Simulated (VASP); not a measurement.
TlBr under changes of volume

One of the cells (32.153 Å³/atom); the others are scaled copies at fixed shape and fractional positions:

```
Tl Br
1.0
     4.00636    0.00000    0.00000
     0.00000    4.00636    0.00000
     0.00000    0.00000    4.00636
Tl Br
1 1
Cartesian
  0.0000 0.0000 0.0000
  2.0032 2.0032 2.0032
```

| Quantity | Value |
| --- | --- |
| Program | VASP 6.6.1 |
| Functional | PBEsol |
| Potentials or basis | VASP PAW PBE potentials, release 64 (Tl_d, Br) |
| Cutoff | 520 eV |
| k mesh | 7 × 7 × 7 |
| Occupations | fermi-dirac, width 0.05 eV |
| Spin | no spin polarisation |

```tsv
volume (Å³/atom)	energy over the lowest point (meV/atom)	pressure (GPa)	gap on the mesh (eV)
29.631	0.22	0.3	2.11
30.262	0.00	-0.3	2.13
30.892	?	?	?
32.153	11.00	-1.6	2.22
32.783	17.79	-1.9	2.25
33.414	25.83	-2.2	2.27
```

**Question.** What does the run at 30.892 Å³/atom give?

**Answer.** Energy over the lowest point 1.89 meV/atom; pressure -0.8 GPa; gap on the mesh 2.16 eV.

Worked out: A Birch-Murnaghan fit of order 3 (a polynomial in V^(-2/3)) to the other rows has its minimum at 30.00 Å³/atom with B0 = V·E''(V) = 27 GPa and B' = 5.2. It gives 1.89 meV/atom at 30.892 Å³/atom, against the run's 1.89, and -dE/dV = -0.7 GPa, against -0.8. A straight line through the other rows of the gap, of slope 1.38 eV per unit of ln V (its deformation potential), gives 2.16 eV, against the run's 2.16.

Energies are extrapolated to zero smearing.

Caveats: the PAW data sets were made with another functional, which shifts forces and pressure a little; spin-orbit coupling is left out, which as a rule narrows the gap of such compounds by several tenths of an eV; an odd mesh through Γ misses points on the zone boundary, where band edges often lie.

Timing: 6 timed runs behind this (PBEsol equation of state; inputs of 2 atoms) needed 13 to 14 s of wall time each (median 13 s), on one MPI rank of AMD EPYC 7R13 (Zen 3). Launch command: `mpirun -np 1 vasp_std > vasp.out`. The hosts were shared with other jobs, which can slow a run.
